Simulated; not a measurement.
**BaInGe: strain energy, fitted**

BaInGe, P3m1, a = 4.553 Å, c = 5.096 Å. The structure is a Materials Project entry; whether it is the stable form wasn't checked. The program: PBEsol, PAW, 420 eV, Γ-centred 12×12×8 mesh on 3 atoms, Gaussian smearing 0.10 eV; no spin polarisation. Series: strain along c alone, the other axes held, atoms relaxed; x is the strain in per cent. y is the free energy over the unstrained cell, V0 = 30.494 Å³/atom.

```
x (%) y (meV/atom)
 -4.5             ?
 -3.0          4.74
 -1.5          1.18
  0.0          0.00
  1.5          1.12
  3.0          4.43
  4.5          9.84
```

Problem. Fit y = c2 x² + c3 x³ to the other rows, turn c2 into a modulus, and predict the missing energy.

Solution. Least squares on the rows shown. y = 0.5102 x² − 0.005452 x³. In eV per unit strain² c2 is 5.102; this is C33 with relaxed ions (E = ½ C33 V0 ε²): 2 × 5.102 × 160.2 / (30.494) = 54 GPa. At x = -4.5 the fit asked for gives 10.83 meV/atom. The run gave 10.72 meV/atom, so the fit is 0.11 meV/atom too high, a small miss on the scale of the series.

Wall time of the runs with 3 atoms in the input, where recorded: PBEsol single point, 27 s; PBEsol relaxation (6 runs), 36 to 50 s each. They ran on one thread (processor not recorded). Each time covers all that its run computed. The program was a development build.
